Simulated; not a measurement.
# Ideal shear of a crystal plane in ZrPbO$_{3}$

All numbers below come from DFT PBEsol, scalar-relativistic, plane waves, PAW. Settings: plane waves to 420 eV, k-mesh 7×7×3 (Γ-centred), Gaussian smearing 0.05 eV. Spin–orbit coupling is left out, which can shift energies with elements as heavy as these. No spin polarisation. Energies are free energies at this smearing, counted from the undisturbed cell; pressure is positive in compression.

The undisturbed cell (relaxed at this level; it needn't be the usual structure):

```
Zr Pb O
1.0
     0.00000   -4.14129    0.00000
     0.00000    0.00000   -4.14129
    12.42386    0.00000    0.00000
Zr Pb O
3 3 9
Direct
  0.00000 0.00000 0.24998
  0.00000 0.00000 0.58332
  0.00000 0.00000 0.91665
  0.50000 0.50000 0.08332
  0.50000 0.50000 0.41665
  0.50000 0.50000 0.74998
  0.00000 0.00000 0.08332
  0.00000 0.00000 0.41665
  0.00000 0.00000 0.74998
  0.00000 0.50000 0.24998
  0.00000 0.50000 0.58332
  0.00000 0.50000 0.91665
  0.50000 0.00000 0.24998
  0.50000 0.00000 0.58332
  0.50000 0.00000 0.91665
```

The cut lies on the cell's a–b face, a (1 0 0) plane (indices in the standard cell, whose axes needn't be the Cartesian ones shown) of area 17.15 Å², between layers 2.07 Å apart. Vector c is tilted by f times 1·a + 0·b (length 4.141 Å) with the atoms' Cartesian places fixed: one unrelaxed fault a cell. The traction is dγ/du, the slope of γ against the slip u in Å. Some rows repeat others by symmetry and weren't run.

```
     f  γ (mJ/m²) traction (GPa)
0.0000          0             0.0
0.1000        218            11.1
0.2000        969            25.3
0.3000       2239            34.1
0.4000       3546            25.5
0.5000       4108             0.0
0.6000       3546           -25.5
0.7000       2239           -34.1
0.8000        969           -25.3
0.9000        218           -11.1
```

Problem. Read off the first barrier and the stress needed to climb it, and compare with Frenkel's sinusoid.

Solution. The first sampled maximum lies at f = 0.500, a slip of 2.07 Å, with γ ≈ 4108 mJ/m², which stands in for the unstable fault energy γ_us, and the steepest sampled slope before it is 34.1 GPa. A sinusoid γ = γ_us sin²(πu/λ) with its maximum there has λ = 4.14 Å and a largest slope πγ_us/λ = 31.2 GPa (1 mJ/m² per Å = 0.01 GPa).

Problem. Is there a metastable fault on this line?

Solution. Apart from points where γ returns to about zero, no local minimum shows among the samples, so at this sampling the line offers no fault for a dislocation to split on; a fault can still lie off the line.

The cut is rigid; relaxing the faces lowers these energies and usually the stresses.

Cost: 6 runs of about 3.3 core-minutes in all, on Intel Xeon 6975P-C (Granite Rapids) (shared hosts).